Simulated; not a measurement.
Crystal: MnNi3.

```
Ni Mn
1.0
     3.59300    0.00000    0.00000
     0.00000    3.59300    0.00000
     0.00000    0.00000    3.59300
Ni Mn
3 1
Direct
  0.50000 0.50000 0.00000
  0.50000 0.00000 0.50000
  0.00000 0.50000 0.50000
  0.00000 0.00000 0.00000
```

Base run:

- Program: an electronic-structure code
- Functional: PBE
- Potentials or basis: built-in PAW
- Cutoff: 420 eV (not typed: the program's choice for these potentials)
- k mesh: 6 × 6 × 6
- Occupations: fermi-dirac, width 0.05 eV
- Spin: collinear spin, ferromagnetic start
- Starting moments: [0.5, 0.5, 0.5, 2.0] μB
- Fixed moment: 3.5 μB

Its results: pressure -5.8 GPa; site moments Ni +0.14; Mn +3.07 μB.

Question: After a change of settings the same cell gave: pressure 31.6 GPa; site moments Ni +1.72; Mn +4.23 μB. Which change was it?
A. fixed moment from 3.5 μB to 7 μB; moments at the start from [0.5, 0.5, 0.5, 2.0] to [1.0, 1.0, 1.0, 4.0]
B. fixed moment from 3.5 μB to 14 μB; moments at the start from [0.5, 0.5, 0.5, 2.0] to [2.0, 2.0, 2.0, 8.0]
C. fixed moment from 3.5 μB to 8.8 μB; moments at the start from [0.5, 0.5, 0.5, 2.0] to [1.26, 1.26, 1.26, 5.03]
D. fixed moment from 3.5 μB to 10.5 μB; moments at the start from [0.5, 0.5, 0.5, 2.0] to [1.5, 1.5, 1.5, 6.0]

Answer: D.

Caveats: the total moment is fixed, so each spin has its own Fermi level; the thresholds are loose for stress; the pressure on the cell as given is tens of GPa (some runs).

Time and hardware: 7 timed runs behind this (PBE single point; inputs of 4 atoms) needed 3.6 to 5.7 s of wall time each (median 3.9 s), on 2 threads of Arm Neoverse V1. Launch command: `dft run input.yaml --threads 2 --pin off --max-ram 5632MiB --backend cpu --events-out ev --progress --plain --runs-dir out`. The hosts were shared, and the program was a development build.
